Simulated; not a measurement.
The system is SnSb (Stistaite).

```xyz
2
Lattice="2.1534 1.2433 3.5737 -2.1534 1.2433 3.5737 0.0000 -2.4865 3.5737" Properties=species:S:1:pos:R:3 pbc="T T T"
Sb    0.0000    0.0000    5.3606
Sn    0.0000    0.0000    0.0000
```

Base run:

```yaml
Program: an electronic-structure code
Functional: LDA
Potentials_or_basis: built-in PAW
Cutoff: "420 eV (not typed: the program's choice for these potentials)"
k_mesh: 6 × 6 × 6
Occupations: fermi-dirac, width 0.05 eV
Spin: spin-orbit coupling, no magnetisation
```

Its results: band gap on the k mesh none (metal or under the smearing width); pressure -2.3 GPa.

Q: The run is repeated on the same cell with these changes: functional from LDA to PBE. What comes out?

A: Band gap on the k mesh none (metal or under the smearing width); pressure 1.8 GPa.

PBE binds less tightly than LDA, so the same cell stands under more pressure.

Caveats: the PAW data sets come from PBE, with cores solved anew for the run's functional, which leaves a small shift of forces and pressure (some runs).

Wall-clock times with 2 atoms in the input: LDA band structure with spin-orbit coupling, 13 s; PBE band structure with spin-orbit coupling, 13 s. They ran on 2 threads of Intel Xeon 6975P-C (Granite Rapids). This isn't a like-for-like benchmark. The hosts were shared, and the program was a development build.
